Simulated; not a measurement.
# SiC (Moissanite): the effect of functional

Crystal: SiC (Moissanite).

```
CELL_PARAMETERS angstrom
3.07600 0.00000 0.00000
-1.53800 2.66389 0.00000
0.00000 0.00000 5.04800
ATOMIC_POSITIONS crystal
Si 0.66667 0.33333 0.50000
Si 0.33333 0.66667 0.00000
C 0.66667 0.33333 0.88500
C 0.33333 0.66667 0.38500
```

Alike in all runs:

```yaml
Program: an electronic-structure code
Task: band structure
Potentials_or_basis: all-electron LAPW, scalar-relativistic
Basis_error_allowed: 0.002 eV/atom
k_mesh: 10 × 10 × 5
Occupations: fermi-dirac, width 0.05 eV
Spin: no spin polarisation
```

Q: One run gave: gap on the mesh 2.37 eV; pressure -4.0 GPa; largest force 0.73 eV/Å. Which functional did it use?
A. PBEsol
B. LDA
C. r2SCAN

A: B.

| functional | cutoff | gap on the mesh (eV) | pressure (GPa) | largest force (eV/Å) |
| --- | --- | --- | --- | --- |
| LDA | 327 eV (chosen from the basis error) | 2.37 | -4.0 | 0.73 |
| PBEsol | 325 eV (chosen from the basis error) | 2.33 | 0.2 | 0.75 |
| r2SCAN | 325 eV (chosen from the basis error) | 2.86 | 0.2 | 0.77 |

Caveats: the mesh misses the band edges, which the band path finds closer together.

Runs at the PBE level aren't shown here.

Wall time of the runs with 4 atoms in the input: LDA band structure, 14 s; PBEsol band structure, 14 s; r2SCAN band structure, 16 s. They ran on 2 threads of Arm Neoverse V1. Each time covers all that its run computed. The hosts were shared, so the times are rough. The program was a development build.
